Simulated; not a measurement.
A first try at a phonon calculation by linear response of HfS2, space group P-3m1, using the program through its Python package.

Notebook, run cell by cell (the value of a cell's last expression is shown):

```python
from pathlib import Path

import dft
import numpy as np
from pymatgen.core import Lattice, Structure
from pymatgen.io.ase import AseAtomsAdaptor
```

```python
params = {
    "functional": "lda",
    "cutoff": 420,
    "mesh": (6, 6, 4),
}
```

```python
pmg_structure = Structure(
    Lattice([[3.639664, 0.0, 0.0], [-1.819832, 3.152042, 0.0], [0.0, 0.0, 6.055562]]),
    ["Hf", "S", "S"],
    [
        [0.0, 0.0, 0.0],
        [2 / 3, 1 / 3, 0.763952],
        [1 / 3, 2 / 3, 0.236048],
    ],
)
structure = dft.Crystal.from_ase(AseAtomsAdaptor.get_atoms(pmg_structure))
```

```python
len(structure.resolved().sites)
```

    3

```python
model = structure.calculation()
model = model.functional(params["functional"])
model = model.pseudopotentials("paw")
model = model.basis(params["cutoff"])
model = model.kpoints(*params["mesh"])
model = model.phonons("dfpt")
res = model.run(runs_dir="runs")
ph = res.phonons

print("Gamma modes (1/cm):", " ".join(f"{w:.1f}" for w in ph.gamma_omega_inv_cm))
print("in meV:", " ".join(f"{w * 0.1239842:.2f}" for w in ph.gamma_omega_inv_cm))
```

    Traceback (most recent call last):
      File "<cell 5>", line 7, in <module>
        res = model.run(runs_dir="runs")
      ...
    dft.RefusalError: YAML parse error: `scf.occupations.method` is required: fixed only where the cell keeps a band gap throughout the run, explicit beside scf.occupations.values (under evaluate: without them), else a smearing such as fermi_dirac (scf.occupations.width is optional; its entry in the input reference gives the default)

Find the fault and give the corrected session.

The fault: the occupations aren't stated. The change:

```diff
--- before
+++ after
@@
     "functional": "lda",
+    "occupations": "fermi_dirac",
+    "sigma": 0.02,
     "cutoff": 420,
@@
 model = model.functional(params["functional"])
+model = model.occupations(params["occupations"], width=params["sigma"])
 model = model.pseudopotentials("paw")
```

The cells in order, each with its output:

(earlier cells as before)

**Cell 2**
```python
params = {
    "functional": "lda",
    "occupations": "fermi_dirac",
    "sigma": 0.02,
    "cutoff": 420,
    "mesh": (6, 6, 4),
}
```

**Cell 3**
```python
pmg_structure = Structure(
    Lattice([[3.639664, 0.0, 0.0], [-1.819832, 3.152042, 0.0], [0.0, 0.0, 6.055562]]),
    ["Hf", "S", "S"],
    [
        [0.0, 0.0, 0.0],
        [2 / 3, 1 / 3, 0.763952],
        [1 / 3, 2 / 3, 0.236048],
    ],
)
structure = dft.Crystal.from_ase(AseAtomsAdaptor.get_atoms(pmg_structure))
```

**Cell 4**
```python
len(structure.resolved().sites)
```
Output:
```text
3
```

**Cell 5**
```python
model = structure.calculation()
model = model.functional(params["functional"])
model = model.occupations(params["occupations"], width=params["sigma"])
model = model.pseudopotentials("paw")
model = model.basis(params["cutoff"])
model = model.kpoints(*params["mesh"])
model = model.phonons("dfpt")
res = model.run(runs_dir="runs")
ph = res.phonons

print("Gamma modes (1/cm):", " ".join(f"{w:.1f}" for w in ph.gamma_omega_inv_cm))
print("in meV:", " ".join(f"{w * 0.1239842:.2f}" for w in ph.gamma_omega_inv_cm))
```
Output:
```text
Gamma modes (1/cm): 0.0 0.0 0.0 125.4 125.4 252.0 252.0 291.1 310.6
in meV: 0.00 0.00 0.00 15.55 15.55 31.24 31.24 36.09 38.51
```

Spin is left out of this run. The cell isn't relaxed first, so the values belong to this volume. Spin-orbit coupling, which matters for elements this heavy, is left out. No non-analytic term is added, so at the zone centre the longitudinal optical modes of a polar crystal aren't split off. This cell is a computed structure, which may not be the phase found in nature. The structure is taken as given; imaginary modes can come from an unrelaxed or unstable start. It ran for 72 s on 1 thread of Arm Neoverse N1 (shared host), peak memory 0.65 GiB.
